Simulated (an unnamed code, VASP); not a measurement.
This is a calculation of CoO for VASP 6.6.1.

The input INCAR:

```
ALGO     = Normal         # electronic algorithm
EDIFF    = 1E-7           # SCF threshold, eV
ENCUT    = 520            # plane-wave cutoff, eV
ISIF     = 2              # what is computed and relaxed
ISMEAR   = -1             # smearing method
LASPH    = T              # aspherical terms in the spheres
LCHARG   = F              # write CHGCAR
LMIXTAU  = T            
LREAL    = F              # projectors in reciprocal space
LWAVE    = F              # write WAVECAR
METAGGA  = R2SCAN         # meta-GGA
NELM     = 100            # most SCF steps
PREC     = Accurate       # precision mode
SIGMA    = 0.05           # smearing width, eV
```

The input KPOINTS:

```
k-points
0
Gamma
  8 8 8
```

POSCAR

```
CoO
1.0
    2.1315000000      2.1315000000      4.2630000000
    2.1315000000     -2.1315000000      0.0000000000
    2.1315000000      2.1315000000      0.0000000000
Co O
2 2
Direct
    0.0000000000      0.0000000000      0.0000000000
    0.5000000000      0.5000000000      0.0000000000
    0.5000000000      0.0000000000      0.5000000000
    0.0000000000      0.5000000000      0.5000000000
```

Potentials or basis: VASP PAW PBE potentials, release 64 (Co, O).

The run is started by

```sh
$ cat potpaw_PBE.64/Co/POTCAR potpaw_PBE.64/O/POTCAR > POTCAR
$ mpirun -np 1 vasp_std > vasp.out
```

**Question.** Translate it to the unnamed code. Potentials there: unnamed-code PAW.

**Answer.** As run (the cutoff follows the program's own potentials):

File input.yaml:

```yaml
crystal:
  lattice:
    - [2.1315, 2.1315, 4.263]
    - [2.1315, -2.1315, 0.0]
    - [2.1315, 2.1315, 0.0]
  atoms:
    - { symbol: Co, position: [0.0, 0.0, 0.0] }
    - { symbol: Co, position: [0.5, 0.5, 0.0] }
    - { symbol: O, position: [0.5, 0.0, 0.5] }
    - { symbol: O, position: [0.0, 0.5, 0.5] }
hamiltonian:
  xc: r2scan
  pseudopotentials: { kind: paw }
kpoints:
  mp_grid: { grid: [8, 8, 8] }
scf:
  occupations: { method: fermi_dirac, width: 0.05 }
output:
  forces: true
  stress: true
  eigenvalues: true
```

Potentials or basis: unnamed-code PAW.

Command:

```bash
$ dft run input.yaml --threads 2 --pin off --max-ram 5632MiB --backend cpu --events-out ev --progress --plain --runs-dir out
```

Both were run:

|  | VASP | unnamed code | unnamed code less VASP |
| --- | --- | --- | --- |
| gap on the k mesh at the Fermi level (eV) | none | none | - |
| pressure (GPa) | -25.8 | -26.4 | -0.52 |

A gap of «none» marks a metal or a gap that the smearing closes. The two sets of potentials don't hold the same shells in valence.

Caveats: the run breaks the cell's symmetry a little; the run has no spin polarisation; semilocal functionals often make such compounds metallic where correlation or magnetic order opens a gap, which also shifts bond lengths; the PAW data sets were made with another functional, which shifts forces and pressure a little (VASP); the PAW data sets come from PBE, with cores solved anew for the run's functional, which leaves a small shift of forces and pressure (unnamed code). Spin polarisation is off, so any magnetic state and its effect on volume and gap are missing. With open d or f shells a metallic result of r2SCAN can be an artefact of self-interaction; +U or a hybrid may open a gap.

Cost of the runs:

|  | VASP | unnamed code |
| --- | --- | --- |
| wall time | not given | 7.3 s |
| run on | 1 core | 2 threads |
| processor | Intel Xeon Platinum 8175M (Skylake/Cascade Lake) | Arm Neoverse V1 |
| launch command | `mpirun -np 1 vasp_std > vasp.out` | `dft run input.yaml --threads 2 --pin off --max-ram 5632MiB --backend cpu --events-out ev --progress --plain --runs-dir out` |

Each run was timed once on a shared host, so it is rough. A run may also have computed things that aren't shown. The unnamed code was a development build. These times show the scale of the cost.
